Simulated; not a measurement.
BaMg₂Sb₂ (started from an entry of an open crystallographic database) was relaxed with 4 functionals in a PAW code, cell and atoms free, the symmetry of the start kept (meshes: PBE 6×6×4, r2SCAN 6×6×4, PBEsol 6×6×4, LDA 6×6×4). Spin-unpolarised throughout; all numbers are computed.

The PBE result:
```cif
data_structure
_symmetry_space_group_name_H-M 'P 1'
_symmetry_Int_Tables_number 1
_cell_length_a 4.8131
_cell_length_b 4.8131
_cell_length_c 8.1896
_cell_angle_alpha 90.000
_cell_angle_beta 90.000
_cell_angle_gamma 120.000
_cell_volume 164.30
loop_
_atom_site_label
_atom_site_type_symbol
_atom_site_fract_x
_atom_site_fract_y
_atom_site_fract_z
_atom_site_occupancy
Ba1 Ba 0.00000 0.00000 0.00000 1
Mg1 Mg 0.33333 0.66667 0.62375 1
Mg2 Mg 0.66667 0.33333 0.37625 1
Sb1 Sb 0.33333 0.66667 0.26726 1
Sb2 Sb 0.66667 0.33333 0.73274 1
```

The symmetry is P-3m1 (No. 164, trigonal); a = 4.813 Å, c = 8.190 Å in the conventional setting, 32.86 Å³ an atom. Ba is surrounded by 6 Sb at 3.54 Å; Mg is surrounded by 4 Sb at 2.92 Å; Sb is surrounded by 4 Mg at 2.92 Å and 3 Ba at 3.54 Å.

Problem. Order the functionals by the relaxed volume, smallest first.
A. PBEsol
B. PBE
C. LDA
D. r2SCAN

Solution. C (30.57 Å³/atom), A (31.59 Å³/atom), D (32.56 Å³/atom), B (32.86 Å³/atom).

Problem. How does the cell change with r2SCAN?

Solution. a = 4.790 Å, c = 8.191 Å; the volume differs by -0.9 % from PBE's. Ba is surrounded by 6 Sb at 3.54 Å; Mg is surrounded by 4 Sb at 2.90 Å; Sb is surrounded by 4 Mg at 2.90 Å and 3 Ba at 3.54 Å.

Problem. What lattice does PBEsol give?

Solution. a = 4.759 Å, c = 8.054 Å; the volume differs by -3.9 % from PBE's. Ba has 6 Sb at 3.48 Å; Mg has 4 Sb at 2.89–2.90 Å; Sb has 4 Mg at 2.89–2.90 Å and 3 Ba at 3.48 Å.

Problem. Held at the r2SCAN cell, what mean stress do LDA and PBE find, and does its sign point to their own minimum?

Solution. Yes. LDA -2.29 GPa, and its relaxed volume is -6.1 % from r2SCAN's; PBE +0.42 GPa, and its relaxed volume is +0.9 % from r2SCAN's. Compression counts positive, so a positive stress asks for a larger cell.

Wall-clock times with 5 atoms in the input: LDA single point, 3.5 s; PBE band structure, 6.4 s; PBE relaxation, 12 s; LDA relaxation, 13 s; PBEsol relaxation, 15 s; r2SCAN relaxation, 18 s. They ran on 2 threads of AMD EPYC 7R13 (Zen 3). Launch command: `dft run input.yaml --threads 2 --pin off --max-ram 20275MiB --backend cpu --events-out ev --progress --plain --runs-dir out`. Each time covers all that its run computed. The hosts were shared, so the times are rough. The program was a development build.
